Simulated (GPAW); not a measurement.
## Rh: relaxation of cell and atoms with RPBE+D3(BJ)

The system is Rh.

```
Rh
1.0
     0.00000    1.89785    1.89785
     1.89785    0.00000    1.89785
     1.89785    1.89785    0.00000
Rh
1
Direct
  0.00000 0.00000 0.00000
```

* Program: GPAW 26.7.0
* Task: relaxation of cell and atoms
* Functional: RPBE
* Dispersion: D3(BJ)
* Potentials or basis: the program's PAW data sets (release 1.2.1) made for this functional
* Cutoff: 600 eV
* Basis: pw
* k mesh: 12 × 12 × 12
* Occupations: fermi-dirac, width 0.05 eV
* Spin: no spin polarisation
* Target pressure: -2 GPa
* Maxiter: 150
* Optimizer: FIRE
* Fmax: 0.02 eV/Å
* Max steps: 40
* Target pressure: -2 GPa
* Convergence: density=1e-05 forces=0.0001

```json
{
  "Relaxed volume": "12.59 Å³/atom",
  "Relaxed cell": "a = 2.611 Å, b = 2.611 Å, c = 2.611 Å, α = 60.00°, β = 60.00°, γ = 60.00°",
  "Space group after relaxing (to 0.05 Å)": "Fm-3m (No. 225)",
  "Energy change on relaxing (the enthalpy is what falls)": "-109.4 meV/atom",
  "Ionic steps": "12",
  "Pressure after relaxing": "-2.2 GPa",
  "Band gap on the k mesh": "none (metal or under the smearing width)",
  "Dispersion energy per atom": "-3.781 eV"
}
```

Step by step:
```csv
step,energy change (eV),largest force (eV/Å),pressure (GPa),volume (Å³)
1,0.0000,0.0000,-27.77,13.67
2,-0.1023,0.0000,-8.28,12.80
3,-0.0550,0.0000,26.29,11.80
4,-0.0809,0.0000,18.57,11.99
5,-0.1062,0.0000,6.39,12.32
6,-0.1059,0.0000,-6.08,12.72
7,-0.1062,0.0000,-5.86,12.71
8,-0.1067,0.0000,-5.44,12.70
9,-0.1074,0.0000,-4.82,12.68
10,-0.1082,0.0000,-4.04,12.65
11,-0.1089,0.0000,-3.14,12.62
12,-0.1094,0.0000,-2.17,12.59
```

Final structure:
```
CELL_PARAMETERS angstrom
0.00000 1.84622 1.84622
1.84622 0.00000 1.84622
1.84622 1.84622 0.00000
ATOMIC_POSITIONS crystal
Rh 0.00000 0.00000 0.00000
```

Levels at points of the mesh, in eV from the Fermi level:
```
           k point  band 4  band 5  band 6  band 7  band 8  band 9  band 10  band 11
(0.00, 0.00, 0.00)   -8.58   -3.54   -3.54   -3.54   -1.17   -1.17    16.36    22.62
(0.50, 0.50, 0.00)   -7.19   -6.76    0.59    1.12    1.12    3.44    13.43    14.33
(0.50, 0.50, 0.50)   -6.86   -3.65   -3.65    0.63    0.63    0.67     9.62    15.81
```

It took 65 s on 1 thread of Intel(R) Xeon(R) Platinum 8488C (Sapphire Rapids) (shared host), peak memory 0.21 GiB.

Caveat: the real-space grid changes only in steps as the cell moves; pairwise dispersion overbinds metals, which lowers pressure and volume.
